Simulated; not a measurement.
**AgCl: frozen-core PAW against all-electron methods**

```xyz
2
Lattice="0.0000 2.7727 2.7727 2.7727 0.0000 2.7727 2.7727 2.7727 0.0000" Properties=species:S:1:pos:R:3 pbc="T T T"
Ag    0.0000    0.0000    0.0000
Cl    2.7727    2.7727    2.7727
```

Atoms are numbered in the order listed.

Structure from Materials Project entry mp-22922 (possibly hypothetical), not relaxed further.

Levels of theory: DFT, r2SCAN, PAW with the program's default frozen-core files, scalar-relativistic; DFT, r2SCAN, all-electron PAW with datasets made for the crystal, scalar-relativistic; DFT, r2SCAN, all-electron LAPW, scalar-relativistic.

For PAW: a Γ-centred 9×9×9 k mesh, Fermi–Dirac smearing of 0.01 eV, cutoff 500 eV, no spin polarisation; the PAW files were made with PBE, and the program remakes their frozen cores for this functional. The crystal-made all-electron datasets (AE datasets) take a cutoff of 260 eV at this cell. LAPW targets a basis error of 0.5 meV/atom. The runs share mesh, smearing and spin set-up. Plane-wave (PAW) pressures include the program's estimate of the Pulay term.

Stress and pressure are positive in compression.

Levels count from the top of the valence band.

```json
{"quantity": "pressure (GPa)", "PAW": "-0.01", "AE datasets": "0.01", "LAPW": "0.00"}
{"quantity": "band gap (eV)", "PAW": "1.475", "AE datasets": "1.479", "LAPW": "1.479"}
{"quantity": "highest filled level at W (eV)", "PAW": "-1.139", "AE datasets": "-1.137", "LAPW": "-1.137"}
{"quantity": "lowest empty level at W (eV)", "PAW": "4.764", "AE datasets": "4.770", "LAPW": "4.770"}
{"quantity": "highest filled level at L (eV)", "PAW": "0.000", "AE datasets": "0.000", "LAPW": "0.000"}
{"quantity": "lowest empty level at L (eV)", "PAW": "4.737", "AE datasets": "4.734", "LAPW": "4.734"}
{"quantity": "highest filled level at Γ (eV)", "PAW": "-2.399", "AE datasets": "-2.396", "LAPW": "-2.396"}
{"quantity": "lowest empty level at Γ (eV)", "PAW": "1.475", "AE datasets": "1.479", "LAPW": "1.479"}
```

Cost: 3 timed runs behind this (inputs of 2 atoms) took 15 to 19 s of wall time each, on one thread (processor not recorded). The program was a development build.
